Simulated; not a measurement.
The system is As.

```xyz
4
Lattice="1.8250 -5.5000 0.0000 1.8250 5.5000 0.0000 0.0000 0.0000 4.4700" Properties=species:S:1:pos:R:3 pbc="T T T"
As    1.8250    1.2100    2.5032
As    1.8250   -4.2900    4.2018
As    1.8250   -1.2100    1.9668
As    1.8250    4.2900    0.2682
```

This isn't the form of As at room conditions, which is rhombohedral.

Program: an electronic-structure code. Alike in all runs: task band structure; potentials or basis all-electron LAPW, scalar-relativistic; no spin polarisation; cell as given; k mesh 8 × 8 × 6; cutoff (eV) 275; smearing fermi-dirac 0.05 eV; basis error allowed 0.002 eV/atom.

Task: Order these runs on this cell by their pressure, lowest first.
A. level r2SCAN
B. level PBEsol
C. level LDA

Result: C (-1.9 GPa), B (-0.3 GPa), A (1.4 GPa).

Cost: 3 timed runs behind this (inputs of 4 atoms) took 54 to 55 s of wall time each, on 2 threads of Intel Xeon Platinum 8375C (Ice Lake). The hosts were shared, and the program was a development build.
